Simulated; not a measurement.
## ScAg: do energies and stresses tell the same story?

All numbers below come from DFT PBE, scalar-relativistic, plane waves, PAW.

Cutoff 420 eV; k points 12×12×12 on the computed 2-atom cell (Γ-centred); Gaussian smearing, width 0.10 eV; no spin polarisation.

Relaxed cell: Pm-3m, a = 3.437 Å, b = 3.437 Å, c = 3.437 Å, α = 90.00°, β = 90.00°, γ = 90.00°, 2 atoms in the primitive cell. Whether it is the stable form of this composition wasn't checked.

Energies at zero smearing and pressures from the stress tensor, at volumes with shape and atoms relaxed:
```csv
V (Å³/atom),E − E(first) (meV/atom),P (GPa)
17.865,0.00,13.91
18.474,-44.32,9.52
19.083,-73.24,5.80
19.693,-89.10,2.66
20.302,-93.92,0.00
20.911,-89.41,-2.25
21.520,-77.02,-4.15
22.332,-50.36,-6.22
```

Question: Check P = −dE/dV between neighbouring volumes, and get the bulk modulus from the pressures alone.

Answer: With 1 eV/Å³ = 160.2 GPa:
```
middle V (Å³/atom)  −ΔE/ΔV (GPa) mean P (GPa)
            18.170        11.660        11.712
            18.779         7.606         7.658
            19.388         4.172         4.227
            19.997         1.268         1.325
            20.606        -1.187        -1.127
            21.215        -3.259        -3.198
            21.926        -5.259        -5.181
```

The two differ by 0.08 GPa at most. The mean of two end pressures misses the average over a step by about ΔV² P″/12, up to 0.06 GPa here; with that taken off 0.04 GPa remains. The stress is the derivative of the free energy, not of the energy at zero smearing, and with free energies 0.00 GPa remains. Around V = 20.302 Å³/atom, the two neighbours give B = −V ΔP/ΔV = 20.302 × 4.91 / 1.218 = 81.8 GPa, against B0 = 81.6 GPa from the Birch–Murnaghan fit of the energies.

Wall-clock times with 2 atoms in the input, where recorded: PBE single point (8 runs), 2.7 to 16 s each; PBE cell relaxation, 18 s. They ran on one thread of Arm Neoverse V1. Launch command: `dft run input.yaml --threads 1 --pin off --max-ram 2560MiB --backend cpu --events-out ev --progress --plain --runs-dir out`. The times give a sense of scale, and aren't a controlled comparison. The hosts were shared with other jobs. The program was a development build.
